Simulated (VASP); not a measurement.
A run of VASP 6.6.1 is set up as follows.

File INCAR:

```
PREC = Accurate
ENCUT = 520
EDIFF = 1E-6
ISMEAR = -1
SIGMA = 0.2
LREAL = False
LASPH = True
NELM = 100
ALGO = Fast
ISIF = 2
LWAVE = False
LCHARG = True
GGA = RE
IVDW = 13
LELF = True
LVHAR = True
NBANDS = 16
```

File KPOINTS:

```
regular mesh
0
Gamma
  6 6 6
```

The input POSCAR:

```
MgRh
1.0
    3.0992000000      0.0000000000      0.0000000000
    0.0000000000      3.0992000000      0.0000000000
    0.0000000000      0.0000000000      3.0992000000
Mg Rh
1 1
Direct
    0.0000000000      0.0000000000      0.0000000000
    0.5000000000      0.5000000000      0.5000000000
```

Potentials or basis: VASP PAW PBE potentials, release 64 (Mg, Rh_pv).

Command:

```sh
$ cat potpaw_PBE.64/Mg/POTCAR potpaw_PBE.64/Rh_pv/POTCAR > POTCAR
$ mpirun -np 1 vasp_std > vasp.out
```

(1) What does it give for the band gap on the k mesh?

(2) What does it give for the dispersion energy per atom?

Results:

(1) none (metal or under the smearing width).

(2) -0.650 eV.

Time and hardware: the revPBE+D4 single point behind this (2 atoms in its input) needed 4.1 s of wall time on one MPI rank of Intel Xeon 6975P-C (Granite Rapids). The host was shared with other jobs.
